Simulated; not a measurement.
Crystal: ZrO2.

```
CELL_PARAMETERS angstrom
7.66609 0.00000 0.00000
0.00000 3.44779 0.00000
0.00000 0.00000 5.42584
ATOMIC_POSITIONS crystal
Zr 0.16957 0.75000 0.85605
Zr 0.66957 0.75000 0.64395
Zr 0.33043 0.25000 0.35605
Zr 0.83043 0.25000 0.14395
O 0.89002 0.75000 0.89155
O 0.64336 0.25000 0.86905
O 0.14336 0.25000 0.63095
O 0.39002 0.75000 0.60845
O 0.60998 0.25000 0.39155
O 0.85664 0.75000 0.36905
O 0.35664 0.75000 0.13095
O 0.10998 0.25000 0.10845
```

Measurements of this composition are mostly on another form, of space group No. 14.

| Quantity | Value |
| --- | --- |
| Program | unnamed code |
| Task | relaxation of cell and atoms |
| Functional | RPBE |
| Potentials or basis | built-in PAW |
| Cutoff | 420 eV (not typed: the program's choice for these potentials) |
| k mesh | 4 × 8 × 5 |
| Occupations | fermi-dirac, width 0.05 eV |
| Spin | no spin polarisation |

At the start: volume 11.95 Å³/atom.

**Question.** How do energy, volume and symmetry change on relaxing?

**Answer.** It ends after 10 steps and the volume is 12.46 Å³/atom (+4.3 %); space group Pnma (No. 62, to 0.05 Å).

Step by step:
| step | energy change (eV) | largest force (eV/Å) | volume (Å³) |
| --- | --- | --- | --- |
| 1 | 0.0000 | 0.1823 | 143.41 |
| 2 | -0.0901 | 0.0978 | 150.45 |
| 3 | -0.1026 | 0.0697 | 149.14 |
| 4 | -0.1039 | 0.0378 | 149.05 |
| 5 | -0.1037 | 0.0204 | 149.24 |
| 6 | -0.1039 | 0.0065 | 149.21 |
| 7 | -0.1296 | 0.0071 | 149.21 |
| 8 | -0.1288 | 0.0129 | 149.52 |
| 9 | -0.1288 | 0.0046 | 149.53 |
| 10 | -0.1301 | 0.0046 | 149.53 |

Final structure:
```xyz
12
Lattice="7.7925 0.0000 0.0000 0.0000 3.4919 0.0000 0.0000 0.0000 5.4952" Properties=species:S:1:pos:R:3 pbc="T T T"
Zr    1.3271    2.6189    4.7290
Zr    5.2234    2.6189    3.5138
Zr    2.5691    0.8730    1.9814
Zr    6.4653    0.8730    0.7662
O     6.9485    2.6189    4.8794
O     5.0444    0.8730    4.7465
O     1.1482    0.8730    3.4964
O     3.0522    2.6189    3.3635
O     4.7403    0.8730    2.1318
O     6.6443    2.6189    1.9989
O     2.7480    2.6189    0.7488
O     0.8440    0.8730    0.6159
```

Caveat: the plane-wave basis is chosen anew once the cell has moved, so the energies of steps on either side of that aren't comparable; the pressure holds a Pulay correction of +0.5 GPa for the finite cutoff; the PAW data sets come from PBE, with cores solved anew for the run's functional, which leaves a small shift of forces and pressure.

Time and hardware: the RPBE cell relaxation behind this (12 atoms in its input) took 78 s on 4 threads of Arm Neoverse V2, with a peak memory of 0.73 GiB. The command was `dft run input.yaml --threads 4 --pin off --max-ram 11264MiB --backend cpu --events-out ev --progress --plain --runs-dir out`. The host was shared, and the program was a development build.
